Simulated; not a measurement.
In2Au: the effect of functional

Crystal: In2Au.

```
Au In
1.0
     0.00000    3.22918    3.22918
     3.22918    0.00000    3.22918
     3.22918    3.22918    0.00000
Au In
1 2
Direct
  0.00000 0.00000 0.00000
  0.75000 0.75000 0.75000
  0.25000 0.25000 0.25000
```

The cell isn't the ideal one: volume scaled by 0.98.

Alike in all runs:

| Quantity | Value |
| --- | --- |
| Program | unnamed code |
| Task | single point |
| Potentials or basis | all-electron LAPW, scalar-relativistic |
| Cutoff | 244 eV (chosen from the basis error) |
| Basis error allowed | 0.002 eV/atom |
| k mesh | 7 × 7 × 7 |
| Occupations | fermi-dirac, width 0.05 eV |
| Spin | no spin polarisation |

| functional | pressure (GPa) |
| --- | --- |
| LDA | 0.6 |
| PBEsol | 3.0 |
| r2SCAN | ? |

Question: What does the run with functional r2SCAN give?

Answer: Pressure 4.2 GPa.

Wall time of the runs with 3 atoms in the input: LDA single point, 7.2 s; PBEsol single point, 7.3 s; r2SCAN single point, 8.6 s. They ran on 2 threads of Arm Neoverse V2. This isn't a like-for-like benchmark. The hosts were shared, and the program was a development build.
